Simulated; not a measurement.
NbB2, 3 atoms in the cell. The structure is hexagonal, space group P6/mmm (No. 191). The conventional cell has a = 3.086 Å, b = 3.086 Å, c = 3.306 Å, α = 90.00°, β = 90.00°, γ = 120.00°. Nb (site symmetry 6/mmm) has 12 B at 2.43 Å as nearest neighbours. Around B (site symmetry -6m2) lie 3 B at 1.78 Å. 

- Program: an electronic-structure code
- Task: relaxation of cell and atoms
- Functional: RPBE
- Potentials or basis: built-in PAW
- Cutoff: 420 eV (not typed: the program's choice for these potentials)
- k mesh: 10 × 10 × 8
- Occupations: fermi-dirac, width 0.05 eV
- Spin: no spin polarisation

Potentials or basis: built-in PAW.

Command:

```bash
$ dft run input.yaml --threads 2 --pin off --max-ram 5632MiB --backend cpu --events-out ev --progress --plain --runs-dir out
```

Hardware: 2 threads of Intel(R) Xeon(R) Platinum 8375C CPU @ 2.90GHz (Ice Lake), on a shared host.

Question: Estimate the wall time of this run.

Answer: It took 4.4 s on 2 threads of Intel(R) Xeon(R) Platinum 8375C CPU @ 2.90GHz (Ice Lake) (shared host), peak memory 0.41 GiB. Counts: scf iterations 45, plane waves 563, k points 70, bands 14, ion steps 7.
